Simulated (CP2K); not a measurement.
Here is a CP2K 2026.2 calculation.

File ta2c_scf.inp:

```
&GLOBAL
  PROJECT ta2c_scf
  RUN_TYPE ENERGY_FORCE
  PRINT_LEVEL LOW
&END GLOBAL
&FORCE_EVAL
  METHOD QS
  STRESS_TENSOR ANALYTICAL
  &DFT
    BASIS_SET_FILE_NAME BASIS_MOLOPT_UZH
    POTENTIAL_FILE_NAME POTENTIAL_UZH
    &MGRID
      CUTOFF 450
      REL_CUTOFF 60
      NGRIDS 5
    &END MGRID
    &QS
      METHOD GPW
      EPS_DEFAULT 1.0E-10
    &END QS
    &KPOINTS
      SCHEME MONKHORST-PACK 10 10 6
      GAMMA_CENTERED T
      SYMMETRY T
      SYMMETRY_BACKEND SPGLIB
    &END KPOINTS
    &SCF
      SCF_GUESS ATOMIC
      EPS_SCF 1.0E-6
      MAX_SCF 100
      ADDED_MOS 18
      CHOLESKY OFF
      EPS_EIGVAL 1.0E-7
      &DIAGONALIZATION ON
        ALGORITHM STANDARD
      &END DIAGONALIZATION
      &MIXING ON
        METHOD BROYDEN_MIXING
        ALPHA 0.4
        BETA 1.5
        NBUFFER 8
      &END MIXING
      &SMEAR ON
        METHOD FERMI_DIRAC
        ELECTRONIC_TEMPERATURE [K] 580.226
      &END SMEAR
    &END SCF
    &XC
      &XC_FUNCTIONAL
        &GGA_X_PBE
        &END GGA_X_PBE
        &GGA_C_PBE
        &END GGA_C_PBE
      &END XC_FUNCTIONAL
    &END XC
    &PRINT
      &KPOINTS ON
      &END KPOINTS
      &MULLIKEN ON
      &END MULLIKEN
      &MO ON
        ENERGIES T
        OCCUPATION_NUMBERS T
        &EACH
          QS_SCF 0
        &END EACH
        ADD_LAST NUMERIC
      &END MO
      &LOWDIN ON
      &END LOWDIN
      &HIRSHFELD ON
        SHAPE_FUNCTION DENSITY
      &END HIRSHFELD
    &END PRINT
  &END DFT
  &SUBSYS
    &CELL
      ABC 3.1059000000 3.1059000000 4.9464000000
      ALPHA_BETA_GAMMA 90.0000000000 90.0000000000 120.0000000001
      PERIODIC XYZ
    &END CELL
    &COORD
      SCALED
      Ta  0.6666666667 0.3333333333 0.7479900000
      Ta  0.3333333333 0.6666666667 0.2520100000
      C   0.0000000000 0.0000000000 0.0000000000
    &END COORD
    &KIND Ta
      BASIS_SET TZVP-MOLOPT-PBE-GTH-q13
      POTENTIAL GTH-PBE-q13
    &END KIND
    &KIND C
      BASIS_SET TZVP-MOLOPT-PBE-GTH-q4
      POTENTIAL GTH-PBE-q4
    &END KIND
    &PRINT
      &ATOMIC_COORDINATES ON
      &END ATOMIC_COORDINATES
      &CELL ON
      &END CELL
      &SYMMETRY ON
      &END SYMMETRY
    &END PRINT
  &END SUBSYS
  &PRINT
    &FORCES ON
    &END FORCES
    &STRESS_TENSOR ON
    &END STRESS_TENSOR
  &END PRINT
&END FORCE_EVAL
```

Potentials or basis: POTENTIAL_UZH Ta GTH-PBE-q13, C GTH-PBE-q4; TZVP-MOLOPT-PBE-GTH basis.

The run is started by

```console
$ OMP_NUM_THREADS=1 cp2k.psmp -i ta2c_scf.inp -o ta2c_scf.out
```

**Question.** What does it give for the pressure?

**Answer.** 2.0 GPa.

**Question.** Predict the Hirshfeld charges.

**Answer.** Ta +0.16; C -0.32 e.

**Question.** What does it give for the largest force?

**Answer.** 0.127 eV/Å.

Stress tensor (GPa, compression positive):
```
2.10 0.00 0.00
0.00 2.10 0.00
0.00 0.00 1.84
```

Caveat: the basis of atomic orbitals isn't converged, which shifts pressures, moduli and gaps. Spin-orbit coupling is left out, which matters for the levels of Ta.

Timing: the PBE single point behind this (3 atoms in its input) took 2.3 min (wall time) on one thread of Arm Neoverse V1. The host was shared, so the time is rough.
